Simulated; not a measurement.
The system is In2Au.

```
Au In
1.0
     0.00000    3.25100    3.25100
     3.25100    0.00000    3.25100
     3.25100    3.25100    0.00000
Au In
1 2
Direct
  0.00000 0.00000 0.00000
  0.75000 0.75000 0.75000
  0.25000 0.25000 0.25000
```

Base run:

- Program: an electronic-structure code
- Functional: revPBE
- Potentials or basis: built-in PAW
- Cutoff: 420 eV (not typed: the program's choice for these potentials)
- k mesh: 7 × 7 × 7
- Occupations: fermi-dirac, width 0.05 eV
- Spin: no spin polarisation

Its results: band gap on the k mesh none (metal or under the smearing width); pressure 7.7 GPa.

After a change of settings the same cell gave: band gap on the k mesh none (metal or under the smearing width); pressure 2.5 GPa. Which change was it?
A. functional from revPBE to B3LYP; k mesh from 7 × 7 × 7 to 4 × 4 × 4
B. functional from revPBE to r2SCAN; cutoff from 420 eV (not typed: the program's choice for these potentials) to 500 eV (not typed: the program's choice for these potentials)
C. functional from revPBE to HF; k mesh from 7 × 7 × 7 to 4 × 4 × 4
D. functional from revPBE to PBEsol0; k mesh from 7 × 7 × 7 to 4 × 4 × 4

B.

Caveats: spin-orbit coupling is left out, which moves the levels of the heavy elements; the PAW data sets come from PBE, with cores solved anew for the run's functional, which leaves a small shift of forces and pressure.

Runs at the PBE level aren't shown here.

Cost: 9 timed runs behind this (inputs of 3 atoms) took 4.3 s to 2.2 min of wall time each (median 8.1 s), on 2 threads of various AMD EPYC, Arm Neoverse and Intel Xeon processors. Of these: revPBE band structure, 6.1 s; PBEsol0 single point, 7.4 s; B3LYP single point, 15 s; HF single point, 19 s. The times give a sense of scale, and aren't a controlled comparison. The hosts were shared with other jobs. The program was a development build.
